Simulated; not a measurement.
AlIr:

```xyz
2
Lattice="2.9946 0.0000 0.0000 0.0000 2.9946 0.0000 0.0000 0.0000 2.9946" Properties=species:S:1:pos:R:3 pbc="T T T"
Ir    1.4973    1.4973    1.4973
Al    0.0000    0.0000    0.0000
```

The cell comes from a database or a generator and needn't be the stable form of this composition.

Base run:

| Property | Result |
| --- | --- |
| Program | unnamed code |
| Functional | PBE |
| Potentials or basis | all-electron LAPW, non-relativistic |
| Cutoff | 247 eV (chosen from the basis error) |
| Basis error allowed | 0.001 eV/atom |
| k mesh | 9 × 9 × 9 |
| Occupations | fermi-dirac, width 0.05 eV |
| Spin | no spin polarisation |

Its results: pressure 22.8 GPa.

**Question.** The run is repeated on the same cell with these changes: potentials or basis from all-electron LAPW, non-relativistic to all-electron LAPW, point nuclei. What comes out?

**Answer.** Pressure 4.8 GPa.

Caveats: relativity is left out, which matters for the heavier elements (some runs).

Two timed runs behind this (PBE band structure; inputs of 2 atoms) took 13 s of wall time each, on one thread of Arm Neoverse V1. The hosts were shared, and the program was a development build.
